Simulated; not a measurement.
**Run, SrCuO$_{2}$**

Input file of the program:

```yaml
crystal:
  lattice:
    - [1.812954, 8.28264176, 0.0]
    - [1.812954, -8.28264176, 0.0]
    - [0.0, 0.0, -3.94261665]
  atoms:
    - { symbol: O, position: [0.942, 0.058, 0.75] }
    - { symbol: O, position: [0.058, 0.942, 0.25] }
    - { symbol: O, position: [0.181, 0.819, 0.75] }
    - { symbol: O, position: [0.819, 0.181, 0.25] }
    - { symbol: Cu, position: [0.062, 0.938, 0.75], spin: 1.0 }
    - { symbol: Cu, position: [0.938, 0.062, 0.25], spin: 1.0 }
    - { symbol: Sr, position: [0.32, 0.68, 0.75] }
    - { symbol: Sr, position: [0.68, 0.32, 0.25] }
kpoints:
  mp_grid: { grid: [5, 5, 5], shift: [0, 0, 0] }
  band_path:
    path:
      - [0.0, 0.0, 0.0]
      - [0.5, -0.5, 0.0]
      - [0.73802223, -0.26197777, 0.0]
      - [0.26197777, 0.26197777, 0.0]
      - [0.0, 0.0, 0.0]
      - [0.0, 0.0, -0.5]
      - [0.26197777, 0.26197777, -0.5]
      - [0.73802223, -0.26197777, -0.5]
      - [0.5, -0.5, -0.5]
      - [0.5, -0.5, 0.0]
      - [0.0, 0.0, 0.0]
    npoints: 6
magnetization:
  spin_polarized: true
scf:
  occupations: { method: fermi_dirac }
  lower_state_search: "off"
  max_iter: 200
hamiltonian:
  pseudopotentials: { kind: paw }
  xc: r2scan
basis:
  ecutwfc: 500
  fft_grid_basis: typed
output:
  forces: true
  stress: true
  eigenvalues: true
  bader: true
  populations: true
  elf: true
  write_potential: true
  volumetric_format: npy
  dos:
    e_range: [-12, 8]
    de: 0.05
    projected: { site_lists: { Cu: [Cu], O: [O], Sr: [Sr] } }
checkpoint:
  read: saved_state
```

The run starts from an earlier solution of this cell. No atom carries over 0.3 μB, and the net moment is 0.36 μB a cell; the state need not be the lowest.

Parts of the output:

```
Magnetization: 0.3552 μB (41.1776 up, 40.8224 down)
Absolute magnetization: 0.4011 μB (∫|ρ↑−ρ↓|, with the PAW one-centre terms)
Spin contamination: 0.0017 ħ² per cell (⟨S²⟩ above its minimum at these occupations)
Per-site moments (μB) at R_I (Å): [(0.0423, 0.8136), (0.0423, 0.8136), (0.0164, 0.8131), (0.0164, 0.8131), (0.1211, 0.8131), (0.1211, 0.8131), (0.0005, 0.9498), (0.0005, 0.9498)]
Free energy (F): -22651.3994 eV
Harris-Foulkes:  -22651.3994 eV  (|F-HF|=6.44e-9)
Internal energy: -22651.3396 eV  (E = F + TS)
E sigma→0 (E₀):  -22651.3695 eV
Entropy (-TS):   -0.0597 eV (-7.467 meV/atom)
Fermi energy:    9.2628 eV
--- Forces (eV/Å), atoms counted from 1 ---
  atom   1  O      0.0000     0.5320     0.0000
  atom   2  O      0.0000    -0.5320     0.0000
  atom   3  O      0.0000    -0.5914     0.0000
  atom   4  O      0.0000     0.5914     0.0000
  atom   5  Cu     0.0000    -0.1486     0.0000
  atom   6  Cu     0.0000     0.1486     0.0000
  atom   7  Sr     0.0000     2.3643     0.0000
  atom   8  Sr     0.0000    -2.3643     0.0000
--- Stress (GPa, compression-positive) ---
       -2.0746       0.0000       0.0000
        0.0000      -4.8991       0.0000
        0.0000       0.0000      -5.2635
  P = ⅓ Tr σ = -4.0791 GPa (-40.791 kbar)
--- Löwdin populations: 8 sites ---
  site symbol       q [e]    m [muB]
     0      O      7.0446     0.0522
     1      O      7.0446     0.0522
     2      O      7.2575     0.0200
     3      O      7.2575     0.0200
     4     Cu     17.9880     0.1053
     5     Cu     17.9880     0.1053
     6     Sr      8.3068    -0.0003
     7     Sr      8.3068    -0.0003
  spilling = 0.0098 (of n_electrons = 82.0000)
--- Bader charges: 8 sites ---
  site symbol  charge [e]  shift [e]    m [muB]
     0      O     -1.1606     0.0043     0.0437
     1      O     -1.1606     0.0043     0.0437
     2      O     -1.3890     0.0015     0.0168
     3      O     -1.3890     0.0015     0.0168
     4     Cu      0.9897     0.0059     0.1167
     5     Cu      0.9897     0.0059     0.1167
     6     Sr      1.5599     0.0001     0.0004
     7     Sr      1.5599     0.0001     0.0004
```

Origin: a database entry at a rescaled volume. Caveats: forces this large suggest misplaced atoms in the database entry; the k mesh is coarse if the cell is a metal; atoms or cell far from equilibrium.

Cost: the run behind this (8 atoms in its input) took 4.1 min of wall time on one thread (processor not recorded). The program was a development build.
